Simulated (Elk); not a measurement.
**Doping YHg through the nuclear charge of Y**

Fractional nuclear charges stand for the mean of neighbouring elements (the virtual-crystal approximation); no such atom exists.

The cell is held:

```
cell (Å)
  3.6800 0.0000 0.0000
  0.0000 3.6800 0.0000
  0.0000 0.0000 3.6800
atom  nuclear charge  fractional position
  1  39.00  0.5000 0.5000 0.5000
  2  80.00  0.0000 0.0000 0.0000
```

The cell is entry 1538589 of the Crystallography Open Database, unrelaxed.

All numbers are PBEsol results (scalar-relativistic) from Elk 11.2.3 (with local patches), with a Γ-centred 9×9×9 k mesh, Fermi–Dirac smearing of 0.054 eV, R·Kmax = 7.5, lmax = 8, sphere radii Y 2.75, Hg 2.96 bohr, no spin polarisation. Methods: all-electron APW+lo with Dirac cores.

Spin–orbit coupling is left out of the bands (the Dirac cores keep it), which matters for the heavy atoms. Elk's basis wasn't converged run by run.

Atom 1 changes charge, and the electrons follow. A fractional atom takes the basis of the next heavier element. The Hg 5s level counts as depth below the Fermi level (valence top where gapped). N(EF) comes from the interpolated density of states, gaps from the mesh and a band path.

```json
{"charges": "38.50 (Sr–Y)", "gap (eV)": "0.00", "N(EF), interpolated DOS (states/eV/atom)": "?", "sphere electrons − Z, atom 1": "-1.867", "interstitial electrons": "2.312", "Hg 5s (eV)": "115.69"}
{"charges": "39.00 (Y)", "gap (eV)": "0.00", "N(EF), interpolated DOS (states/eV/atom)": "1.08", "sphere electrons − Z, atom 1": "-2.006", "interstitial electrons": "2.453", "Hg 5s (eV)": "115.54"}
{"charges": "39.15 (Y–Zr)", "gap (eV)": "0.00", "N(EF), interpolated DOS (states/eV/atom)": "1.17", "sphere electrons − Z, atom 1": "-2.028", "interstitial electrons": "2.487", "Hg 5s (eV)": "?"}
{"charges": "39.40 (Y–Zr)", "gap (eV)": "0.00", "N(EF), interpolated DOS (states/eV/atom)": "1.17", "sphere electrons − Z, atom 1": "-2.049", "interstitial electrons": "2.535", "Hg 5s (eV)": "115.33"}
{"charges": "host + 0.40 e on a uniform background", "gap (eV)": "0.00", "N(EF), interpolated DOS (states/eV/atom)": "1.02", "sphere electrons − Z, atom 1": "-1.866", "interstitial electrons": "2.613", "Hg 5s (eV)": "115.78"}
```

Problem. Fill in "N(EF), interpolated DOS (states/eV/atom)" for the row "38.50 (Sr–Y)".

Solution. 0.58.

Problem. Fill in "Hg 5s (eV)" for the row "39.15 (Y–Zr)".

Solution. 115.47.

Problem. One more run of the series gave gap (eV) = 0.00, N(EF), interpolated DOS (states/eV/atom) = 0.68, sphere electrons − Z, atom 1 = -1.932, interstitial electrons = 2.372, Hg 5s (eV) = 115.60. Which charges did it have?

Solution. 38.70 (Sr–Y). Neighbours weren't tried against these numbers.

Problem. Test the rigid-band picture on the row 39.15 (Y–Zr).

Solution. It adds 0.15 electrons a cell. With a mean N(EF) of 2.25 states/eV a cell, rigid bands would move the Fermi level by +0.07 eV. The Hg 5s level deepens by -0.07 eV. The two needn't agree, since the added charge also shifts the potential at the watched atom.

Timing: 6 timed runs behind this (inputs of 2 atoms) needed 17 to 18 s of wall time each (median 18 s), on one thread of Intel Xeon 6975P-C (Granite Rapids). Launch command: `OMP_NUM_THREADS=1 elk`. The machines were shared with other jobs, which can slow a run.
